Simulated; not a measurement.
# NiO2, one cell by several methods

```yaml
crystal:
  lattice:
    - [2.43770, -1.40705, 0.00000]
    - [2.43770, 1.40705, 0.00000]
    - [-1.60732, 0.00000, 4.52531]
  atoms:
    - { symbol: Ni, position: [0.00000, 0.00000, 0.00000] }
    - { symbol: O, position: [0.73800, 0.73800, 0.23100] }
    - { symbol: O, position: [0.26200, 0.26200, 0.76900] }
```

Atom numbers follow the list: Ni1, O2, O3.

Conventional cell: a = 4.875 Å, b = 2.814 Å, c = 4.802 Å, α = 90.00°, β = 109.55°, γ = 90.00°. Ni (atom 1) is surrounded by 6 O at 1.92 to 1.95 Å. O (atom 2) is surrounded by 3 Ni at 1.92 to 1.95 Å.

The geometry is COD entry 1522025, unchecked; take it as a test cell.

Semilocal functionals without U often leave such compounds metallic or with too small a gap, and the real magnetic order may differ.

Levels of theory: DFT, PBE, PAW with the program's default frozen-core files, scalar-relativistic; DFT, PBE, all-electron LAPW, scalar-relativistic.

For PAW: a Γ-centred 14×14×7 k mesh, Fermi–Dirac smearing of 0.08 eV, cutoff 420 eV, spin-polarised from start moments Ni1 1.5 μB (the moments died away, and the run ended non-magnetic). LAPW targets a basis error of 1 meV/atom. The runs share mesh, smearing and spin set-up. Plane-wave (PAW) pressures include the program's estimate of the Pulay term.

Stress and pressure are positive in compression.

Levels count from the top of the valence band.

```tsv
quantity	PAW	LAPW
pressure (GPa)	-9.99	-10.03
stress xx (GPa)	-8.23	-8.28
stress yy (GPa)	-6.90	-6.94
stress zz (GPa)	-14.85	-14.88
stress xz (GPa)	2.27	2.28
force on O2, z (eV/Å)	-1.752	-1.757
band gap (eV)	0.802	0.808
highest filled level at M2 (eV)	-0.809	-0.805
lowest empty level at M2 (eV)	1.296	1.304
highest filled level at C (eV)	-0.669	-0.664
lowest empty level at C (eV)	1.259	1.264
highest filled level at D (eV)	-0.600	-0.596
lowest empty level at D (eV)	1.378	1.385
```

PAW's pressure differs from the LAPW value by +0.04 GPa.

Of two timed runs behind this (inputs of 3 atoms), the shorter needed 1.9 min of wall time and the longer 5.8 min, on one thread (processor not recorded). The program was a development build.
